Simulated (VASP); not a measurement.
**SiF4 in VASP: the effect of functional**

SiF4:

```xyz
10
Lattice="-2.7050 2.7050 2.7050 2.7050 -2.7050 2.7050 5.4100 5.4100 0.0000" Properties=species:S:1:pos:R:3 pbc="T T T"
Si    2.7845    7.7799    2.5016
Si    2.7845    2.3699    2.5016
F     0.9106    1.0143    0.9814
F     3.6156    3.7193    3.6864
F     0.9106   -0.8467    4.5303
F     3.6156    1.8583    1.8253
F     1.7546    1.8583    3.6864
F     4.4596    4.5633    0.9814
F     1.7546   -1.6907    1.8253
F     1.7546    3.7193    1.8253
```

The cell isn't the ideal one: atoms moved 0.5 Å in one direction.

Alike in all runs:

```yaml
Program: VASP 6.6.1
Task: band structure
Cutoff: 520 eV
k_mesh: 5 × 5 × 3
Occupations: fermi-dirac, width 0.05 eV
Spin: no spin polarisation
```

```csv
functional,potentials or basis,gap on the mesh (eV),pressure (GPa),largest force (eV/Å)
LDA,"VASP PAW LDA potentials, release 64 (Si, F)",4.36,15.1,46.20
PBEsol,"VASP PAW PBE potentials, release 64 (Si, F)",?,?,?
RPBE,"VASP PAW PBE potentials, release 64 (Si, F)",4.72,22.6,48.12
revPBE,"VASP PAW PBE potentials, release 64 (Si, F)",4.73,22.3,48.04
BLYP,"VASP PAW PBE potentials, release 64 (Si, F)",4.61,21.1,47.25
AM05,"VASP PAW PBE potentials, release 64 (Si, F)",4.63,19.6,47.86
PW91,"VASP PAW PBE potentials, release 64 (Si, F)",4.62,20.2,47.57
r2SCAN,"VASP PAW PBE potentials, release 64 (Si, F)",5.43,16.1,47.15
SCAN,"VASP PAW PBE potentials, release 64 (Si, F)",5.35,15.7,46.91
TPSS,"VASP PAW PBE potentials, release 64 (Si, F)",4.92,20.2,48.86
```

What does the run with functional PBEsol give?

gap on the mesh 4.52 eV; pressure 18.9 GPa; largest force 47.77 eV/Å.

Caveats: the PAW data sets were made with another functional, which shifts forces and pressure a little (some runs); forces of over 1 eV/Å show positions far from the minimum, so gaps and moduli don't describe the material at rest (some runs).

Runs at the PBE level aren't shown here.

Cost: 10 timed runs behind this (inputs of 10 atoms) took 5.6 to 20 min of wall time each (median 6.6 min), on one MPI rank of Intel Xeon Platinum 8488C (Sapphire Rapids). Among them: PW91 band structure, 5.6 min; BLYP band structure, 6.2 min; LDA band structure, 6.4 min; PBEsol band structure, 6.7 min; r2SCAN band structure, 19 min; SCAN band structure, 20 min. Launch command: `mpirun -np 1 vasp_std > vasp.out`. Each time covers all that its run computed. The hosts were shared with other jobs, which can slow a run.
